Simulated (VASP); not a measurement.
# AlGaN2 (P3m1) in VASP: further runs

The runs below take AlGaN2 through band structure, with LDA, r2SCAN.

Program: VASP 6.6.1. These are calculated values, not measurements. Logs are shortened: lines on timing, memory, paths and dates and some standing lists are left out, and cuts for length are marked.

### Step 1. The structure

It takes space group P3m1 (No. 156, trigonal). Conventional cell: a = 3.145 Å, b = 3.145 Å, c = 5.097 Å, α = 90.00°, β = 90.00°, γ = 120.00°. Ga (site symmetry 3m) is surrounded by 4 N at 1.93 to 1.96 Å. Around Al (site symmetry 3m) lie 4 N at 1.89 to 1.90 Å. N (site symmetry 3m) has 1 Al at 1.89 Å and 3 Ga at 1.93 Å as nearest neighbours. N (site symmetry 3m) is surrounded by 3 Al at 1.90 Å and 1 Ga at 1.96 Å.

The cell comes from a database or a generator and needn't be the stable form of this composition.

### Step 2. Band structure, LDA

INCAR reads:

```
PREC = Accurate
ENCUT = 520
EDIFF = 1E-6
ISMEAR = 0
SIGMA = 0.02
LREAL = F
LASPH = T
NELM = 60
ALGO = Normal
ISIF = 2
LWAVE = F
LCHARG = F
GGA = CA
```

KPOINTS reads:

```
regular mesh
0
Gamma
  10 10 6
```

POSCAR reads:

```
AlGaN2
1.0
    3.1452826441      0.0000000000      0.0000000000
   -1.5726413220      2.7238946718      0.0000000000
    0.0000000000      0.0000000000      5.0968937300
Ga Al N
1 1 2
Direct
    0.6666666667      0.3333333333      0.4971742100
    0.0000000000      0.0000000000      0.9992637700
    0.0000000000      0.0000000000      0.6281583900
    0.6666666667      0.3333333333      0.1118036400
```

KPOINTS_OPT reads:

```
path GMKGALHA,LM,KH
15
line-mode
reciprocal
 0.0000000000  0.0000000000  0.0000000000  G
 0.5000000000  0.0000000000  0.0000000000  M

 0.5000000000  0.0000000000  0.0000000000  M
 0.3333333333  0.3333333333  0.0000000000  K

 0.3333333333  0.3333333333  0.0000000000  K
 0.0000000000  0.0000000000  0.0000000000  G

 0.0000000000  0.0000000000  0.0000000000  G
 0.0000000000  0.0000000000  0.5000000000  A

 0.0000000000  0.0000000000  0.5000000000  A
 0.5000000000  0.0000000000  0.5000000000  L

 0.5000000000  0.0000000000  0.5000000000  L
 0.3333333333  0.3333333333  0.5000000000  H

 0.3333333333  0.3333333333  0.5000000000  H
 0.0000000000  0.0000000000  0.5000000000  A

 0.5000000000  0.0000000000  0.5000000000  L
 0.5000000000  0.0000000000  0.0000000000  M

 0.3333333333  0.3333333333  0.0000000000  K
 0.3333333333  0.3333333333  0.5000000000  H
```

Potentials or basis: VASP PAW LDA potentials, release 64 (Ga_d, Al, N).

Command:

```
$ cat potpaw_LDA.64/Ga_d/POTCAR potpaw_LDA.64/Al/POTCAR potpaw_LDA.64/N/POTCAR > POTCAR
$ mpirun -np 1 vasp_std > vasp.out
```

OUTCAR:

```text
PREC = Accurate
   ENCUT = 520
   EDIFF = 1E-6
   ISMEAR = 0
   LREAL = F
   LASPH = T
   NELM = 60
   ISIF = 2
   GGA = CA

 ion  position               nearest neighbor table
   1  0.667  0.333  0.497-   3 1.93   3 1.93   3 1.93   4 1.96   2 3.12   2 3.12   2 3.12   2 3.14
                             2 3.14   2 3.14
   2  0.000  0.000  0.999-   3 1.89   4 1.90   4 1.90   4 1.90   1 3.12   1 3.12   1 3.12   1 3.14
                             1 3.14   1 3.14
   3  0.000  0.000  0.628-   2 1.89   1 1.93   1 1.93   1 1.93
   4  0.667  0.333  0.112-   2 1.90   2 1.90   2 1.90   1 1.96

  LATTYP: Found a hexagonal cell.
 ALAT       =     3.1452826441
 C/A-ratio  =     1.6204883016

  Lattice vectors:

 A1 = (   3.1452826441,   0.0000000000,   0.0000000000)
 A2 = (  -1.5726413220,   2.7238946718,   0.0000000000)
 A3 = (   0.0000000000,   0.0000000000,   5.0968937300)

Analysis of symmetry for initial positions (statically):
=====================================================================
 Subroutine PRICEL returns:
 Original cell was already a primitive cell.

 Routine SETGRP: Setting up the symmetry group for a
 hexagonal supercell.

 Subroutine GETGRP returns: Found  6 space group operations
 (whereof  6 operations were pure point group operations)
 out of a pool of 24 trial point group operations.

The static configuration has the point symmetry C_3v.

Analysis of symmetry for dynamics (positions and initial velocities):
=====================================================================
 Subroutine PRICEL returns:
 Original cell was already a primitive cell.

 Routine SETGRP: Setting up the symmetry group for a
 hexagonal supercell.

 Subroutine GETGRP returns: Found  6 space group operations
 (whereof  6 operations were pure point group operations)
 out of a pool of 24 trial point group operations.

The dynamic configuration has the point symmetry C_3v.

 Subroutine INISYM returns: Found  6 space group operations
 (whereof  6 operations are pure point group operations),
 and found     1 'primitive' translations

----------------------------------------------------------------------------------------

                                     Primitive cell

  volume of cell :      43.6672

  direct lattice vectors                    reciprocal lattice vectors
     3.145282644  0.000000000  0.000000000     0.317936451  0.183560695  0.000000000
    -1.572641322  2.723894672  0.000000000     0.000000000  0.367121391  0.000000000
     0.000000000  0.000000000  5.096893730     0.000000000  0.000000000  0.196197930

[... 92 lines left out ...]
   NFREE  =      0    steps in history (QN), initial steepest desc. (CG)
   ISIF   =      2    stress and relaxation
   ISYM   =      2    0-nonsym 1-usesym 2-fastsym
   POTIM  = 0.5000    time-step for ionic-motion
   TEBEG  =    0.0;   TEEND  =   0.0 temperature during run
   PSTRESS=    0.0 pullay stress
   NELECT =      26.0000    total number of electrons
   NUPDOWN=      -1.0000    fix difference up-down
   EMIN   =  10.00;   EMAX   =-10.00  energy-range for DOS
   EFERMI =   0.00;   METHOD = LEGACY
   ISMEAR =     0;   SIGMA  =   0.02  broadening in eV -4-tet -1-fermi 0-gaus
   EFERMI_NEDOS =   21; number of points for ismear=-14 and -15
   IALGO  =     38    algorithm
   IMIX   =      4    mixing-type and parameters
     AMIX     =   0.40;   BMIX     =  1.00
     AMIX_MAG =   1.60;   BMIX_MAG =  1.00
  volume/ion in A,a.u.               =      10.92        73.67
  Fermi-wavevector in a.u.,A,eV,Ry     =   1.377254  2.602633 25.807925  1.896829
  Thomas-Fermi vector in A             =   2.502424
   LORBIT       =      0    0 simple, 1 ext, 2 COOP (PROOUT), +10 PAW based schemes
   GGA     = CA    functional components
   LHFCALC =     F    Hartree Fock is set to
   AEXX    =    0.0000 exact exchange contribution
   IVDW    =     0    specifies the selected vdW correction
   LEPSILON=     F    determine dielectric tensor
   LRPA    =     F    only Hartree local field effects (RPA)
 non-spin polarized calculation
 Gauss-broadening in eV      SIGMA  =   0.02
  energy-cutoff  :      520.00
  volume of cell :       43.67
 maximum number of plane-waves:      1194
   NGX = 11   NGY = 11   NGZ = 19

 number of electron      26.0000012 magnetization

 Free energy of the ion-electron system (eV)
  ---------------------------------------------------
  ext. energy  EPLUGINS =         0.00000000
  ---------------------------------------------------
  free energy    TOTEN  =       -30.33235003 eV

  energy without entropy =      -30.33235003  energy(sigma->0) =      -30.33235003

 E-fermi :   5.6092     XC(G=0): -11.7108

 val. band max:        5.5186287809   @ k =   0.0000   0.0000   0.0000
 cond. band min:       8.4214863497   @ k =   0.0000   0.0000   0.0000
 fundamental gap:      2.9028575688
 Fermi energy:         5.6091923133

 k-point     1 :       0.0000    0.0000    0.0000
  band No.  band energies     occupation
      1     -10.0061      2.00000
      2      -8.7785      2.00000
      3      -7.7414      2.00000
      4      -7.7414      2.00000
      5      -7.4701      2.00000
      6      -7.4701      2.00000
[... 457 lines left out ...]
      4      -7.5933      2.00000
      5      -7.4131      2.00000
      6      -6.7485      2.00000
[... 9 lines left out ...]
     16      12.8748      0.00000
     17      14.7451      0.00000

 [... further k-points ...]

------------------------ aborting loop because EDIFF is reached ----------------------------------------

  FORCE on cell =-STRESS in cart. coord.  units (eV):
  Direction    XX          YY          ZZ          XY          YZ          ZX
  --------------------------------------------------------------------------------------
  -------------------------------------------------------------------------------------
  Total       -1.1564764     -1.1564764     -1.0997009     -0.0000000     -0.0000000     -0.0000000
  in kB      -42.4318338    -42.4318338    -40.3487056     -0.0000000     -0.0000000     -0.0000000
  external PRESSURE =     -41.7374577 kB  Pullay stress =       0.0000000 kB

 VOLUME and BASIS-vectors are now :
 -----------------------------------------------------------------------------
  energy-cutoff  :      520.00
  volume of cell :       43.67
      direct lattice vectors                 reciprocal lattice vectors
     3.145282644  0.000000000  0.000000000     0.317936451  0.183560695  0.000000000
    -1.572641322  2.723894672  0.000000000     0.000000000  0.367121391  0.000000000
     0.000000000  0.000000000  5.096893730     0.000000000  0.000000000  0.196197930

 POSITION                                       TOTAL-FORCE (eV/Angst)
 -----------------------------------------------------------------------------------
      1.57264      0.90796      2.53404        -0.000000      0.000000      0.010961
      0.00000      0.00000      5.09314         0.000000     -0.000000      0.023629
      0.00000      0.00000      3.20166         0.000000     -0.000000     -0.153401
      1.57264      0.90796      0.56985         0.000000      0.000000      0.118811
 -----------------------------------------------------------------------------------
    total drift:                                0.000001      0.000000      0.001898

  FREE ENERGIE OF THE ION-ELECTRON SYSTEM (eV)
  ---------------------------------------------------
  free  energy   TOTEN  =       -30.3323500259 eV

  energy  without entropy=      -30.3323500259  energy(sigma->0) =      -30.33235003
```

OSZICAR:

```text
N       E                     dE             d eps       ncg     rms          rms(c)
DAV:   1     0.179432271790E+03    0.17943E+03   -0.13003E+04  2466   0.225E+03
DAV:   2    -0.169048770046E+02   -0.19634E+03   -0.19116E+03  2928   0.429E+02
DAV:   3    -0.345370851810E+02   -0.17632E+02   -0.17520E+02  2954   0.119E+02
[... 21 lines left out ...]
       N       E                     dE             ncg
DAV:   1     0.135529466704E+05   -0.55575E+05     2160
DAV:   2     0.221726723197E+04   -0.11336E+05     2462
DAV:   3     0.117518050998E+04   -0.10421E+04     2660
DAV:   4     0.115100982880E+04   -0.24171E+02     2827
DAV:   5     0.115060715516E+04   -0.40267E+00     3059
DAV:   6     0.115058836426E+04   -0.18791E-01     3194
DAV:   7     0.115058825766E+04   -0.10659E-03     3007
DAV:   8     0.115058825499E+04   -0.26755E-05     2258
DAV:   9     0.115058825468E+04   -0.30574E-06     2309
```

Wall time 48 s (1 thread of Intel Xeon Platinum 8488C (Sapphire Rapids), shared host); peak memory 0.22 GiB.

Results:

```
Free energy             : -30.3324 eV
Pressure                : -4.2 GPa
Largest force           : 0.153 eV/Å
Band gap on the k mesh  : 2.90 eV, direct
Band gap along the path : 2.90 eV, direct
```

Forces on the atoms (eV/Å):
```
Ga   0.000  0.000  0.011
Al   0.000  0.000  0.024
N    0.000  0.000 -0.153
N    0.000  0.000  0.119
```

Levels at the corners of the path, in eV from the valence-band top:
```tsv
point	band 11	band 12	band 13	band 14	band 15	band 16
Γ	-0.12	0.00	0.00	2.90	5.47	9.57
M	-2.47	-2.12	-0.87	5.10	5.75	6.69
M	-2.47	-2.12	-0.87	5.10	5.75	6.69
K	-2.93	-2.68	-2.63	4.85	8.13	8.20
K	-2.93	-2.68	-2.63	4.85	8.13	8.20
Γ	-0.12	0.00	0.00	2.90	5.47	9.57
Γ	-0.12	0.00	0.00	2.90	5.47	9.57
A	-0.90	-0.22	-0.22	4.87	5.63	8.80
A	-0.90	-0.22	-0.22	4.87	5.63	8.80
L	-1.84	-1.65	-1.44	4.43	4.98	7.63
L	-1.84	-1.65	-1.44	4.43	4.98	7.63
H	-3.98	-1.30	-1.11	6.45	6.84	7.15
H	-3.98	-1.30	-1.11	6.45	6.84	7.15
A	-0.90	-0.22	-0.22	4.87	5.63	8.80
L	-1.84	-1.65	-1.44	4.43	4.98	7.63
M	-2.47	-2.12	-0.87	5.10	5.75	6.69
K	-2.93	-2.68	-2.63	4.85	8.13	8.20
H	-3.98	-1.30	-1.11	6.45	6.84	7.15
```

LDA gaps usually lie below the measured ones, often by a third to a half.

### Step 3. Band structure, r2SCAN

Edit INCAR of step 2 so:

```diff
@@ -12,2 +12,3 @@
 LCHARG = F
-GGA = CA
+METAGGA = R2SCAN
+LMIXTAU = T
```

KPOINTS is that of step 2.

POSCAR is that of step 2.

KPOINTS_OPT is that of step 2.

Potentials or basis: VASP PAW PBE potentials, release 64 (Ga_d, Al, N).

Command:

```
$ cat potpaw_PBE.64/Ga_d/POTCAR potpaw_PBE.64/Al/POTCAR potpaw_PBE.64/N/POTCAR > POTCAR
$ mpirun -np 1 vasp_std > vasp.out
```

Wall time 3.6 min (1 thread of Intel Xeon Platinum 8488C (Sapphire Rapids), shared host); peak memory 0.23 GiB.

It converged, with:

* Free energy: -41.1043 eV
* Pressure: 0.0 GPa
* Largest force: 0.025 eV/Å
* Band gap on the k mesh: 3.38 eV, direct
* Band gap along the path: 3.38 eV, direct

Forces on the atoms (eV/Å):
```
Ga   0.000  0.000  0.025
Al   0.000  0.000  0.002
N    0.000  0.000 -0.007
N    0.000  0.000 -0.019
```

Stress tensor (GPa, compression positive):
```
-0.01  0.00  0.00
 0.00 -0.01  0.00
 0.00  0.00  0.12
```

Levels at the corners of the path, in eV from the valence-band top:
| point | band 10 | band 11 | band 12 | band 13 | band 14 | band 15 | band 16 | band 17 |
| --- | --- | --- | --- | --- | --- | --- | --- | --- |
| Γ | -1.18 | -0.14 | 0.00 | 0.00 | 3.38 | 6.24 | 10.53 | 11.31 |
| M | -3.93 | -2.54 | -2.12 | -0.91 | 5.84 | 6.40 | 7.43 | 10.67 |
| M | -3.93 | -2.54 | -2.12 | -0.91 | 5.84 | 6.40 | 7.43 | 10.67 |
| K | -4.11 | -2.94 | -2.73 | -2.69 | 5.51 | 8.97 | 9.02 | 9.52 |
| K | -4.11 | -2.94 | -2.73 | -2.69 | 5.51 | 8.97 | 9.02 | 9.52 |
| Γ | -1.18 | -0.14 | 0.00 | 0.00 | 3.38 | 6.24 | 10.53 | 11.31 |
| Γ | -1.18 | -0.14 | 0.00 | 0.00 | 3.38 | 6.24 | 10.53 | 11.31 |
| A | -0.99 | -0.99 | -0.20 | -0.20 | 5.46 | 6.31 | 9.74 | 10.51 |
| A | -0.99 | -0.99 | -0.20 | -0.20 | 5.46 | 6.31 | 9.74 | 10.51 |
| L | -2.02 | -1.92 | -1.68 | -1.47 | 5.11 | 5.63 | 8.48 | 9.81 |
| L | -2.02 | -1.92 | -1.68 | -1.47 | 5.11 | 5.63 | 8.48 | 9.81 |
| H | -4.27 | -4.03 | -1.37 | -1.13 | 7.20 | 7.58 | 7.94 | 8.28 |
| H | -4.27 | -4.03 | -1.37 | -1.13 | 7.20 | 7.58 | 7.94 | 8.28 |
| A | -0.99 | -0.99 | -0.20 | -0.20 | 5.46 | 6.31 | 9.74 | 10.50 |
| L | -2.02 | -1.92 | -1.68 | -1.47 | 5.11 | 5.63 | 8.48 | 9.81 |
| M | -3.93 | -2.54 | -2.12 | -0.91 | 5.84 | 6.40 | 7.43 | 10.74 |
| K | -4.11 | -2.94 | -2.73 | -2.69 | 5.51 | 8.97 | 9.02 | 9.52 |
| H | -4.27 | -4.03 | -1.37 | -1.13 | 7.20 | 7.58 | 7.94 | 8.28 |

Caveat: the PAW data sets were made with another functional, which shifts forces and pressure a little. r2SCAN opens gaps a little over a GGA but as a rule still falls short of measured ones.
